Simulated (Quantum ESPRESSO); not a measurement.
A calculation with Quantum ESPRESSO 7.5 of CaCd (ASE script, Cartesian positions):

File run.py:

```python
import numpy as np
from ase.calculators.espresso import Espresso, EspressoProfile
from ase.io import read

atoms = read('CaCd.xyz')

input_data = {
    'control': {'calculation': 'scf', 'prefix': 'pwscf', 'outdir': './tmp', 'tprnfor': True, 'tstress': True, 'disk_io': 'nowf'},
    'system': {'ecutwfc': 60.0, 'ecutrho': 480.0, 'nbnd': 18, 'occupations': 'smearing', 'smearing': 'fd', 'degauss': 0.00367493},
    'electrons': {'conv_thr': 4e-10, 'electron_maxstep': 120, 'mixing_beta': 0.5},
}
pseudopotentials = {'Cd': 'Cd.pbe-dn-rrkjus_psl.0.3.1.UPF', 'Ca': 'Ca_pbe_v1.uspp.F.UPF'}
profile = EspressoProfile(command='pw.x', pseudo_dir='pseudo')
dft = Espresso(profile=profile, input_data=input_data, pseudopotentials=pseudopotentials, kpts=(7, 7, 7), koffset=(0, 0, 0))
atoms.calc = dft

print(f'energy {atoms.get_potential_energy():.8f} eV')
print('forces (eV/A)')
print(np.round(atoms.get_forces(), 6))
print('stress (eV/A^3, Voigt)')
print(np.round(atoms.get_stress(), 8))
print(f'Fermi level {dft.get_fermi_level():.4f} eV')
```

The input CaCd.xyz:

```xyz
2
Lattice="3.8092603100 0.0000000000 0.0000000000 0.0000000000 3.8092603100 0.0000000000 0.0000000000 0.0000000000 3.8092603100" Properties=species:S:1:pos:R:3 pbc="T T T"
Cd     1.9046301550      1.9046301550      1.9046301550
Ca     0.0000000000      0.0000000000      0.0000000000
```

Potentials or basis: SSSP 1.3 efficiency PBE.

Launch:

```bash
$ OMP_NUM_THREADS=1 python run.py
```

The cell comes from a database or a generator and needn't be the stable form of this composition.

Problem. Write the same calculation in another form: native input, structure typed inline.

Solution. As run:

Contents of pw.in:

```
&CONTROL
  calculation = 'scf'
  prefix = 'pwscf'
  outdir = './tmp'
  pseudo_dir = './pseudo'
  tprnfor = .true.
  tstress = .true.
  disk_io = 'low'
/
&SYSTEM
  ibrav = 0
  nat = 2
  ntyp = 2
  ecutwfc = 60
  ecutrho = 480
  nbnd = 18
  occupations = 'smearing'
  smearing = 'fd'
  degauss = 0.00367493
/
&ELECTRONS
  conv_thr = 4d-10
  electron_maxstep = 120
  mixing_beta = 0.5
/
ATOMIC_SPECIES
Cd   112.4140 Cd.pbe-dn-rrkjus_psl.0.3.1.UPF
Ca    40.0780 Ca_pbe_v1.uspp.F.UPF
CELL_PARAMETERS angstrom
   3.8092603100    0.0000000000    0.0000000000
   0.0000000000    3.8092603100    0.0000000000
   0.0000000000    0.0000000000    3.8092603100
ATOMIC_POSITIONS crystal
Cd     0.5000000000    0.5000000000    0.5000000000
Ca     0.0000000000    0.0000000000    0.0000000000
K_POINTS automatic
7 7 7 0 0 0
```

The input pp_density.in:

```
&INPUTPP
  prefix = 'pwscf'
  outdir = './tmp'
  filplot = 'density.dat'
  plot_num = 0
/
&PLOT
  nfile = 1
  filepp(1) = 'density.dat'
  iflag = 3
  output_format = 6
  fileout = 'density.cube'
/
```

Contents of pp_potential.in:

```
&INPUTPP
  prefix = 'pwscf'
  outdir = './tmp'
  filplot = 'potential.dat'
  plot_num = 11
/
&PLOT
  nfile = 1
  filepp(1) = 'potential.dat'
  iflag = 3
  output_format = 6
  fileout = 'potential.cube'
/
```

Potentials or basis: SSSP 1.3 efficiency PBE.

Run with:

```bash
$ OMP_NUM_THREADS=1 pw.x -in pw.in > pw.out
$ OMP_NUM_THREADS=1 pp.x -in pp_density.in > pp_density.out
$ OMP_NUM_THREADS=1 pp.x -in pp_potential.in > pp_potential.out
```

Both were run:

|  | ASE script, Cartesian positions | native input, structure typed inline |
| --- | --- | --- |
| Pressure | 0.9 GPa | 0.9 GPa |
| Band gap on the k mesh | none (metal or under the smearing width) | none (metal or under the smearing width) |

Keys that steer only the numerical path or the files written may differ.

Of two timed runs behind this (PBE single point; inputs of 2 atoms), the shorter took 27 s of wall time and the longer 28 s, on one thread of Arm Neoverse V2. The hosts were shared with other jobs.
